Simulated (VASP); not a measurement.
**MoRu under changes of volume**

One of the cells (14.321 Å³/atom); the others are scaled copies at fixed shape and fractional positions:

```xyz
2
Lattice="2.7431 0.0000 0.0000 -1.3716 2.3756 0.0000 0.0000 0.0000 4.3951" Properties=species:S:1:pos:R:3 pbc="T T T"
Ru    0.0000    1.5838    2.1976
Mo    1.3716    0.7919    4.3951
```

The cell comes from a database or a generator and needn't be the stable form of this composition.

```yaml
Program: VASP 6.6.1
Functional: PBEsol
Potentials_or_basis: VASP PAW PBE potentials, release 64 (Ru_pv, Mo_sv)
Cutoff: 520 eV
k_mesh: 10 × 10 × 6
Occupations: fermi-dirac, width 0.05 eV
Spin: no spin polarisation
```

```csv
volume (Å³/atom),energy over the lowest point (meV/atom),pressure (GPa)
13.748,?,?
14.034,5.72,6.4
14.321,0.00,0.0
14.607,5.06,-5.7
14.894,19.80,-10.8
```

What does the run at 13.748 Å³/atom give?

Energy over the lowest point 23.46 meV/atom; pressure 13.5 GPa.

Worked out: A Birch-Murnaghan fit of order 2 (a polynomial in V^(-2/3)) to the other rows has its minimum at 14.32 Å³/atom with B0 = V·E''(V) = 299 GPa at fixed shape and positions, which overstates the stiffness. It gives 23.22 meV/atom at 13.748 Å³/atom, against the run's 23.46, and -dE/dV = 13.3 GPa, against 13.5.

Energies are extrapolated to zero smearing.

Caveats: the PAW data sets were made with another functional, which shifts forces and pressure a little.

Timing: 5 timed runs behind this (PBEsol equation of state; inputs of 2 atoms) needed 17 to 18 s of wall time each (median 18 s), on one MPI rank of Intel Xeon Platinum 8559C (Emerald Rapids). Launch command: `mpirun -np 1 vasp_std > vasp.out`. The hosts were shared with other jobs, which can slow a run.
